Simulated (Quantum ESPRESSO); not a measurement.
**CaO2 under changes of volume**

One of the cells (12.042 Å³/atom); the others are scaled copies at fixed shape and fractional positions:

```
CELL_PARAMETERS angstrom
-1.64012 1.64012 3.35757
1.64012 -1.64012 3.35757
1.64012 1.64012 -3.35757
ATOMIC_POSITIONS crystal
Ca 0.50000 0.50000 0.00000
O 0.11205 0.11205 0.00000
O 0.88795 0.88795 0.00000
```

The cell comes from a database or a generator and needn't be the stable form of this composition.

```yaml
Program: Quantum ESPRESSO 7.5
Functional: PBE
Potentials_or_basis: SSSP 1.3 efficiency PBE
Cutoff: 748 eV
Density_cutoff: 5987 eV
k_mesh: 11 × 11 × 11
Occupations: fermi-dirac, width 0.05 eV
Spin: no spin polarisation
```

| volume (Å³/atom) | energy over the lowest point (meV/atom) | pressure (GPa) | gap on the mesh (eV) | largest force (eV/Å) |
| --- | --- | --- | --- | --- |
| 11.320 | 31.75 | 10.5 | 3.06 | 0.624 |
| 11.561 | ? | ? | ? | ? |
| 11.802 | 8.30 | 4.9 | 3.02 | 0.184 |
| 12.042 | 2.45 | 2.5 | 2.92 | 0.015 |
| 12.283 | 0.00 | 0.4 | 2.83 | 0.202 |
| 12.524 | 0.62 | -1.6 | 2.74 | 0.377 |
| 12.765 | 4.02 | -3.3 | 2.65 | 0.541 |

Problem. What does the run at 11.561 Å³/atom give?

Solution. Energy over the lowest point 17.93 meV/atom; pressure 7.6 GPa; gap on the mesh 3.10 eV; largest force 0.397 eV/Å.

Worked out: A Birch-Murnaghan fit of order 3 (a polynomial in V^(-2/3)) to the other rows has its minimum at 12.35 Å³/atom with B0 = V·E''(V) = 102 GPa and B' = 4.2 at fixed shape and positions, which overstates the stiffness. It gives 17.93 meV/atom at 11.561 Å³/atom, against the run's 17.93, and -dE/dV = 7.7 GPa, against 7.6. A parabola through the other rows of the gap, of slope -1.85 eV per unit of ln V there, gives 3.04 eV, against the run's 3.10.

Energies are extrapolated to zero smearing.

Caveats: an odd mesh through Γ misses points on the zone boundary, where band edges often lie.

Time and hardware: 7 timed runs behind this (PBE single point; inputs of 3 atoms) took 71 to 84 s of wall time each (median 82 s), on one thread of Arm Neoverse V1. Launch command: `OMP_NUM_THREADS=1 pw.x -in pw.in > pw.out`. The hosts were shared with other jobs.
